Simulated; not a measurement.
# An inverse problem

Cell vectors (Å):

```
 3.8062  0.0000  0.0000
-1.9031  3.2963  0.0000
 0.0000  0.0000  6.2466
```

| atom | a | b | c |
| --- | --- | --- | --- |
| Zn | 0.3333 | 0.6667 | 0.0054 |
| Zn | 0.6667 | 0.3333 | 0.5054 |
| X | 0.3333 | 0.6667 | 0.3796 |
| X | 0.6667 | 0.3333 | 0.8796 |

Level of theory: r²SCAN, all-electron LAPW, scalar-relativistic. k mesh 6×6×4, strains of ±0.008, fixed occupations.

Elastic constants of a crystal by Kohn-Sham DFT: slopes of the stress over finite engineering strains of the given cell, Voigt indices, Cartesian axes as in the cell vectors.

```tsv
index	elastic (GPa)
11	127.9
12	59
13	44.9
33	152
44	29.6
```

**Question.** All X atoms are one element. Which one was computed?

**Answer.** S; the crystal is ZnS (P6_3mc).

Caveats: constants at zero field, no piezoelectric stiffening; wurtzite ZnS is metastable at ambient conditions.

The r2SCAN elastic-constant run behind this (4 atoms in its input) needed 16 min (wall time) on 2 threads of Arm Neoverse V1, with a peak memory of 0.62 GiB. The host was shared with other jobs. The program was a development build.
